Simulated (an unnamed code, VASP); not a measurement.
# Two plane-wave programs on AlPt

INCAR

```
ALGO = Fast
EDIFF = 1E-7
ENCUT = 520
GGA = CA
ISIF = 2
ISMEAR = 0
LASPH = T
LCHARG = F
LREAL = F
LWAVE = F
NELM = 80
PREC = Accurate
SIGMA = 0.05
```

File KPOINTS:

```
k-points
0
Gamma
  9 9 9
```

File POSCAR:

```
AlPt
3.0915
    1.000014879508      0.000000000000      0.000000000000
    0.000000000000      1.000014879508      0.000000000000
    0.000000000000      0.000000000000      1.000014879508
Pt Al
1 1
Direct
    0.5000000000      0.5000000000      0.5000000000
    0.0000000000      0.0000000000      0.0000000000
```

The input input.yaml:

```yaml
crystal:
  lattice:
    - [3.091546, 0.0, 0.0]
    - [0.0, 3.091546, 0.0]
    - [0.0, 0.0, 3.091546]
  atoms:
    - { symbol: Pt, position: [0.5, 0.5, 0.5] }
    - { symbol: Al, position: [0.0, 0.0, 0.0] }
hamiltonian:
  xc: lda
  pseudopotentials: { kind: paw }
kpoints:
  mp_grid: { grid: [9, 9, 9] }
scf:
  occupations: { method: gaussian, width: 0.05 }
output:
  forces: true
  stress: true
  eigenvalues: true
  write_density: true
  write_potential: true
  elf: true
  volumetric_format: npy
```

Measurements of this composition are mostly on another form, of space group No. 198.

Alike in both runs: task single point; functional LDA; k mesh 9 × 9 × 9; occupations gaussian, width 0.05 eV; no spin polarisation.

|  | VASP | unnamed code |
| --- | --- | --- |
| version | VASP 6.6.1 | unnamed code |
| potentials or method | VASP PAW LDA potentials, release 54 (Pt, Al) | unnamed-code PAW |
| plane-wave cutoff (eV) | 520 | 420 |
| valence electrons in the cell | 13 | 21 |

VASP gave:

```
gap on the k mesh at the Fermi level (eV) : none
pressure (GPa)                            : -9.3
```

Task: What did the unnamed code give for the same quantities?

Result: gap on the k mesh at the Fermi level (eV): none; pressure (GPa): -9.8.

A gap of «none» marks a metal or a gap that the smearing closes. The two sets of potentials don't hold the same shells in valence.

Caveats: the PAW data sets come from PBE, with cores solved anew for the run's functional, which leaves a small shift of forces and pressure (unnamed code). The runs have no spin-orbit coupling, so splittings on Pt are missing.

Cost of the runs:

- unnamed code: 0.54 s of wall time on 2 threads of an Intel Xeon 6975P-C (Granite Rapids), started by `dft run input.yaml --threads 2 --pin off --max-ram 5632MiB --backend cpu --events-out ev --progress --plain --runs-dir out`.

Each time is that of a single run on a shared host, so it is rough. A run may also have computed things that aren't shown. The unnamed code was a development build. These times show the scale of the cost.
